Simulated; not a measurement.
## Relaxing InGaAs$_{2}$

Theory: DFT PBEsol, scalar-relativistic, plane waves, PAW. (420 eV cutoff, 12×12×10 k-mesh, Gaussian smearing of 0.10 eV, no spin polarisation)

What was changed: uniaxial strain along c, with a, b and atoms relaxed: +2.0 %.

Command:

```bash
dft run input.yaml --threads 1 --pin off --max-ram 2560MiB --backend cpu --events-out ev --progress --plain --runs-dir out
```

Input:

```yaml
crystal:
  lattice:
    - [4.1233956758, 0.0, 0.0]
    - [0.0, 4.1233956758, 0.0]
    - [0.0, 0.0, 6.0220777921]
  atoms:
    - { symbol: In, position: [0.0, 0.0, 0.5] }
    - { symbol: Ga, position: [0.5, 0.5, 0.0] }
    - { symbol: As, position: [0.5, 0.0, 0.7696537944] }
    - { symbol: As, position: [0.0, 0.5, 0.2303462056] }
basis:
  ecutwfc: 420
kpoints:
  mp_grid: { grid: [12, 12, 10] }
hamiltonian:
  xc: pbesol
scf:
  occupations: { method: gaussian, width: 0.1 }
output:
  forces: true
  stress: true
  eigenvalues: true
relax:
  adjacent_minimum: "off"
  f_tol: 0.008
  max_steps: 40
  cell: { stress_tol: 0.015, fix: [c, angles] }
```

F is the free energy. Steps run on the plane waves of an earlier cell, but the last one, and at times one on the way, on a freshly chosen basis, so a repeated geometry can differ a little in energy. The held parts of the cell keep their stress, so P needn't end at zero.

Steps:

```
step F − F(1) (eV) largest force component (eV/Å) V (Å³/atom) P (GPa)
   1         0.0000                           0.013       25.597    -0.64
   2        -0.0003                           0.026       25.482    -0.37
   3        -0.0004                           0.004       25.498    -0.41
   4        -0.0003                           0.004       25.498    -0.41
```

Relaxed structure:

```cif
data_structure
_symmetry_space_group_name_H-M 'P 1'
_symmetry_Int_Tables_number 1
_cell_length_a 4.1154
_cell_length_b 4.1154
_cell_length_c 6.0221
_cell_angle_alpha 90.000
_cell_angle_beta 90.000
_cell_angle_gamma 90.000
_cell_volume 101.99
loop_
_atom_site_label
_atom_site_type_symbol
_atom_site_fract_x
_atom_site_fract_y
_atom_site_fract_z
_atom_site_occupancy
In1 In 0.00000 0.00000 0.50000 1
Ga1 Ga 0.50000 0.50000 0.00000 1
As1 As 0.50000 0.00000 0.76957 1
As2 As 0.00000 0.50000 0.23043 1
```

It takes space group P-4m2 (No. 115, tetragonal). The conventional cell has a = 4.115 Å, b = 4.115 Å, c = 6.022 Å, α = 90.00°, β = 90.00°, γ = 90.00°. Around In (site symmetry -4m2) lie 4 As at 2.62 Å. Ga (site symmetry -4m2) has 4 As at 2.48 Å as nearest neighbours. As (site symmetry 2mm) is surrounded by 2 Ga at 2.48 Å and 2 In at 2.62 Å.

The run converged. It took 2.7 min on 1 thread of AMD EPYC 7R43 64-Core Processor (Zen 3) (shared host), peak memory 0.76 GiB.